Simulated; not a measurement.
## Si: the effect of functional

Crystal: Si.

```xyz
1
Lattice="-1.5937 1.5937 1.2934 1.5937 -1.5937 1.2934 1.5937 1.5937 -1.2934" Properties=species:S:1:pos:R:3 pbc="T T T"
Si    0.0000    0.0000    0.0000
```

This isn't the form of Si at room conditions, which is diamond.

The cell isn't the ideal one: volume scaled by 0.94.

Alike in all runs:

* Program: an electronic-structure code
* Task: single point
* Potentials or basis: all-electron LAPW, scalar-relativistic
* Basis error allowed: 0.001 eV/atom
* k mesh: 13 × 13 × 13
* Occupations: fermi-dirac, width 0.05 eV
* Spin: no spin polarisation

| functional | cutoff | pressure (GPa) |
| --- | --- | --- |
| LDA | 164 eV (chosen from the basis error) | 6.7 |
| PBEsol | 163 eV (chosen from the basis error) | ? |
| r2SCAN | 163 eV (chosen from the basis error) | 6.7 |

**Question.** What does the run with functional PBEsol give?

**Answer.** Pressure 8.2 GPa.

Runs at the PBE level aren't shown here.

Wall times: LDA single point, 8.2 s; PBEsol single point, 8.4 s; r2SCAN single point, 10 s. They ran on one thread of Arm Neoverse N1. The times give a sense of scale, and aren't a controlled comparison. The hosts were shared, and the program was a development build.
